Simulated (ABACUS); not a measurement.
MnIr:

```
Ir Mn
1.0
     2.72590    0.00000    0.00000
     0.00000    2.72590    0.00000
     0.00000    0.00000    3.64300
Ir Mn
1 1
Cartesian
  0.0000 0.0000 0.0000
  1.3629 1.3629 1.8215
```

- Program: ABACUS 3.10.1
- Task: single point
- Functional: PBE
- Potentials or basis: PseudoDojo NC SR 0.4.1 PBE standard
- Cutoff: 1320 eV
- Density cutoff: 5279 eV
- Basis: plane waves
- k mesh: 10 × 10 × 7
- Occupations: fermi-dirac, width 0.05 eV
- Spin: collinear spin, ferromagnetic start
- Starting moments: [0.6, 4.0] μB

On this cell: pressure 2.3 GPa; largest force under 0.003 eV/Å; net moment 2.79 μB per cell; band gap on the k mesh none (metal or under the smearing width).

The same run follows on a disturbed copy (atoms moved at random, drawn with an rms of 0.05 Å):

```
CELL_PARAMETERS angstrom
2.72590 0.00000 0.00000
0.00000 2.72590 0.00000
0.00000 0.00000 3.64300
ATOMIC_POSITIONS crystal
Ir 0.98584 0.01354 0.99862
Mn 0.50035 0.51040 0.50239
```

**Question.** What does the disturbed cell give?

**Answer.** The energy (extrapolated to zero smearing) moves by +2.4 meV/atom; pressure 2.4 GPa; largest force 0.229 eV/Å; net moment 2.78 μB per cell; band gap on the k mesh none (metal or under the smearing width).

Forces on the atoms (eV/Å):
```
Ir   0.197 -0.043  0.108
Mn  -0.197  0.043 -0.108
```

Stress tensor (GPa, compression positive):
```
 4.55 -0.02  0.07
-0.02  4.63 -0.02
 0.07 -0.02 -2.12
```

Cost: of two timed runs behind this (PBE single point; inputs of 2 atoms), the shorter needed 24 s of wall time and the longer 99 s, on 4 MPI ranks of AMD EPYC 9R45 (Zen 5). Launch command: `OMP_NUM_THREADS=1 mpirun -np 4 abacus > log`. The hosts were shared with other jobs.
